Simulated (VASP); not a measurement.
# LuSe: equation of state with PBE

LuSe:

```
CELL_PARAMETERS angstrom
0.00000 2.78800 2.78800
2.78800 0.00000 2.78800
2.78800 2.78800 0.00000
ATOMIC_POSITIONS crystal
Lu 0.00000 0.00000 0.00000
Se 0.50000 0.50000 0.50000
```

```yaml
Program: VASP 6.6.1
Task: equation of state
Functional: PBE
Potentials_or_basis: VASP PAW PBE potentials, release 64 (Lu, Se)
Cutoff: 520 eV
k_mesh: 8 × 8 × 8
Occupations: fermi-dirac, width 0.05 eV
Spin: no spin polarisation
```

```json
{
 "Equilibrium volume": "22.55 Å³/atom",
 "Bulk modulus": "82 GPa",
 "Pressure derivative of the bulk modulus": "4.7"
}
```

Energy against volume, from the lowest point:
```
volume (Å³/atom)  energy (meV/atom)
          20.371              64.98
          20.804              40.07
          21.238              21.73
          21.671               9.33
          22.104               2.28
          22.538               0.00
          22.971               1.92
```

All runs of the series together: 3.8 min on 1 thread of Intel(R) Xeon(R) Platinum 8488C (Sapphire Rapids), with other jobs on the host.

Spin-orbit coupling is left out, which matters for the levels of Lu. PBE usually gives volumes a little too large and moduli too small.
